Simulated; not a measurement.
**Strain response of ScCu**

All numbers below come from DFT PBEsol, scalar-relativistic, plane waves, PAW. (420 eV cutoff, 16×16×16 k-mesh, Gaussian smearing of 0.10 eV, no spin polarisation)

Starting point, cell and atoms relaxed:

```
Sc Cu
1.0
     3.20939    0.00000    0.00000
     0.00000    3.20939    0.00000
     0.00000    0.00000    3.20939
Sc Cu
1 1
Direct
  0.50000 0.50000 0.50000
  0.00000 0.00000 0.00000
```

Deformation: shear that moves c along a by the strain times its height over the a-b plane, the cell held and the atoms relaxed, all within the symmetry that the strain leaves. Energies are extrapolated to zero smearing.

```csv
strain (%),ΔE (meV/atom),a (Å),b (Å),c (Å)
+0.0,0.0,3.209,3.209,3.209
+1.0,0.3,3.209,3.209,3.210
+2.0,1.2,3.209,3.209,3.210
+3.0,2.6,3.209,3.209,3.211
+4.0,4.6,3.209,3.209,3.212
+6.0,10.3,3.209,3.209,3.215
```

(1) What stiffness (1/V) d²E/dε² at zero strain does a cubic fit over all points give?

Answers

(1) A cubic fit gives (1/V) d²E/dε² = 56 GPa at zero strain (the shear constant for this plane and direction).

Timing: 6 of the runs behind this (PBEsol single point; inputs of 2 atoms) needed 5.2 to 45 s of wall time each (median 38 s), on one thread of Arm Neoverse V1. The hosts were shared with other jobs. The program was a development build.
